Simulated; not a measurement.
Structure: a 6-atom cell of YOF (R-3m) from a materials database, at its r2SCAN minimum. It is trigonal, R-3m (No. 166); conventional cell a = 3.797 Å, c = 18.903 Å, 13.11 Å³ an atom. Y has 4 O at 2.26–2.27 Å and 4 F at 2.42–2.43 Å; O has 4 Y at 2.26–2.27 Å; F has 4 Y at 2.42–2.43 Å.

```
Y O F
1.0
     1.89830    1.09598    6.30093
    -1.89830    1.09598    6.30093
     0.00000   -2.19197    6.30093
Y O F
2 2 2
Direct
  0.74153 0.74153 0.74153
  0.25847 0.25847 0.25847
  0.62126 0.62126 0.62126
  0.37874 0.37874 0.37874
  0.13045 0.13045 0.13045
  0.86955 0.86955 0.86955
```

The questions ask for values computed with an electronic-structure code on this geometry. No magnetic order and no zero-point or thermal motion.

Given (8×8×8 mesh): r2SCAN gives an indirect gap of 5.493 eV, from k = (-0.042, 0.286, -3/8) to k = (-0.010, 0.328, -0.344); the least direct gap is 5.494 eV at k = (-0.010, 0.328, -0.344). Least and direct gap differ so little that the kind isn't settled.

(1) How does the gap change from r2SCAN to PBE+SOC (8×8×8)?

(2) How does the gap change from r2SCAN to HSE06 (4×4×4)?

(3) Estimate the gap with PBE0 on 4×4×4.

(4) Roughly how does the cost of the PBE0 run (4×4×4) compare with r2SCAN's (8×8×8)?

(5) How strongly does the crystal screen a field with clamped ions (r2SCAN)?

Answers

(1) With PBE+SOC the valence top lies at k = (-0.042, 0.286, -3/8) and the conduction bottom at k = (-0.010, 0.328, -0.344), 5.022 eV higher; the smallest vertical gap, at k = (-0.010, 0.328, -0.344), is 5.023 eV. Least and direct gap differ so little that the kind isn't settled. The gap differs by -0.47 eV from r2SCAN's.

(2) HSE06 gives an indirect gap of 6.642 eV, from k = (-0.042, 0.286, -3/8) to k = (-0.010, 0.328, -0.344); the least direct gap is 6.643 eV at k = (-0.010, 0.328, -0.344). Least and direct gap differ so little that the kind isn't settled. The gap differs by +1.15 eV from r2SCAN's.

(3) The PBE0 gap is indirect, 7.400 eV (k = (-0.042, 0.286, -3/8) to k = (-0.010, 0.328, -0.344)), below the direct gap of 7.401 eV at k = (-0.010, 0.328, -0.344). Least and direct gap differ so little that the kind isn't settled. The gap differs by +1.91 eV from r2SCAN's.

(4) About 8 times as much (3 core-minutes against 26 core-seconds, on 4 threads of Arm Neoverse V2, with other jobs on the host).

(5) ε∞: 3.31 along x and y, 3.09 along z. Born charges, averaged over directions: Y +3.67, O -2.24, F -1.44 e.

Only the levels marked +SOC include spin-orbit coupling.

Where an edge lies off the special points, it is a point of the mesh or the k point where a search put PBE's edge or least direct gap, reused for the other functionals, whose own edges may lie a little apart.

Coordinates of k points refer to the reciprocal vectors of the primitive cell of the runs.

The meshes of the hybrids are coarse, so their gaps aren't converged to the digits shown.

PBE's own run along the path (5.02 eV) came before the search for the edges and missed one, so it isn't listed.
